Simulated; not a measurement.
MoTe₂ (2H-MoS2 type): the band gap by level of theory

What experiment reports for this phase, and the runs try to reproduce:
- lattice constant a: 3.52085 Å (a; XRD; literature value quoted for comparison; quoted in “MBE growth of 2H-MoTe2 and 1T'-MoTe2 on 3D substrates”, 2017, arxiv:1705.00651)
- lattice constant c: 13.9664 Å (c; XRD; literature value quoted for comparison; quoted in “MBE growth of 2H-MoTe2 and 1T'-MoTe2 on 3D substrates”, 2017, arxiv:1705.00651)
- band gap: 0.88 ± 0.05 eV (indirect gap, earlier infrared measurement; 300 K; infrared measurement at ambient conditions; literature value from an earlier infrared study, quoted for comparison; sample details not given here; quoted in “Broadband infrared study of pressure-tunable Fano resonance and metallization transition in 2H-MoTe2”, 2022, pmc:9569381)
- band gap: 0.96 ± 0.02 eV (smallest (indirect) quasiparticle gap from STS band onsets; 77 K; scanning tunneling spectroscopy; Surface tunneling gap from averaged dI/dV curve, with band onsets linearly extrapolated to minimum conductance; error is sample-to-sample spread; “Surface transport and band gap structure of exfoliated 2H-MoTe2 crystals”, 2014, arxiv:1407.1219)

The calculated numbers come from an electronic-structure code. No magnetic order and no zero-point or thermal motion.

The cell is MoTe₂, 2H-MoS2 type; cell and atoms were relaxed with r2SCAN+rVV10. The symmetry is P6_3/mmc (No. 194, hexagonal); a = 3.542 Å, c = 14.177 Å in the conventional setting, 25.67 Å³ an atom. Around Mo lie 6 Te at 2.72 Å; around Te lie 3 Mo at 2.72 Å.

```yaml
crystal:
  lattice:
    - [3.54213, 0.00000, 0.00000]
    - [-1.77107, 3.06758, 0.00000]
    - [0.00000, 0.00000, 14.17665]
  atoms:
    - { symbol: Mo, position: [0.33333, 0.66667, 0.25000] }
    - { symbol: Mo, position: [0.66667, 0.33333, 0.75000] }
    - { symbol: Te, position: [0.66667, 0.33333, 0.37658] }
    - { symbol: Te, position: [0.66667, 0.33333, 0.12342] }
    - { symbol: Te, position: [0.33333, 0.66667, 0.87658] }
    - { symbol: Te, position: [0.33333, 0.66667, 0.62342] }
```

On this one geometry the levels give:

| level | k mesh | gap (eV) | kind | edges | least direct gap (eV) |
| --- | --- | --- | --- | --- | --- |
| PBE | 12×12×2 | 0.77 | indirect | Γ → K–Γ (0.40) | 1.00 |
| PBE+SOC | 12×12×2 | 0.76 | indirect | Γ → K–Γ (0.41) | 0.93 |
| r2SCAN | 12×12×2 | 0.88 | indirect | Γ → K–Γ (0.41) | 1.08 |
| HSE06 | 6×6×2 | 1.19 | indirect | Γ → K–Γ (0.41) | 1.41 |
| PBE0 | 6×6×2 | 1.83 | indirect | Γ → K–Γ (0.41) | 2.05 |

PBE, PBE+SOC: smearing of 0.02 eV; the others have fixed occupations.
Wave cutoffs: 420 eV, 500 eV (r2SCAN).
Points off the special ones are mesh points or PBE's searched band edges, reused at the other levels.

With HSE06 the valence top lies at Γ and the conduction bottom at K–Γ (0.41 of the way from K), 1.19 eV higher; the smallest vertical gap, at K, is 1.41 eV. Spin-orbit coupling changes the PBE gap by -0.02 eV, to 0.76 eV.

r2SCAN covers 27 % of the step from PBE to HSE06. For gaps to 0.1 eV, spin-orbit coupling (up to 0.07 eV here) is at the margin. All these functionals give a gap of the same kind, indirect.

Calculation and measurement side by side:
- Lattice constant a, measured 3.5208 Å: r2SCAN+rVV10 3.542 (+0.6 %).
- Lattice constant c, measured 13.9664 Å: r2SCAN+rVV10 14.177 (+1.5 %).
- Gap, measured 0.88 eV (indirect), the middle of 3 reports from 0.88 to 0.96 eV: PBE 0.77 (-0.11), PBE+SOC 0.76 (-0.12), r2SCAN 0.88 (0.00), HSE06 1.19 (+0.31), PBE0 1.83 (+0.95) eV.
The calculated lattice is static; the measured one holds thermal expansion and zero-point motion. Measured gaps include zero-point and thermal shifts, optical ones also the exciton binding, and spin-orbit coupling, which only the levels marked +SOC hold. Reports marked as nanostructured, strained, doped, implanted or mixed samples, and transport gaps, were set aside.

The meshes of the hybrids are coarse, so their gaps aren't converged to the digits shown.

Cost: 7 timed runs behind this (inputs of 6 atoms) took 15 s to 2.1 min of wall time each (median 31 s), on 2 threads of AMD EPYC 7R13 (Zen 3), plus one NVIDIA H100 GPU for 3 of the runs. Among them: PBE band structure, 15 s on 2 threads; r2SCAN single point, 17 s on 2 threads; HSE06 single point, 70 s on one NVIDIA H100 GPU, with 2 threads; PBE0 single point, 1.7 min on one NVIDIA H100 GPU, with 2 threads; r2SCAN+rVV10 relaxation, 2.1 min on 2 threads. Launch command of the longest: `dft run input.yaml --threads 2 --pin off --max-ram 29491MiB --backend cpu --events-out ev --progress --plain --runs-dir out`. The times give a sense of scale, and aren't a controlled comparison. The hosts were shared with other jobs. The program was a development build.
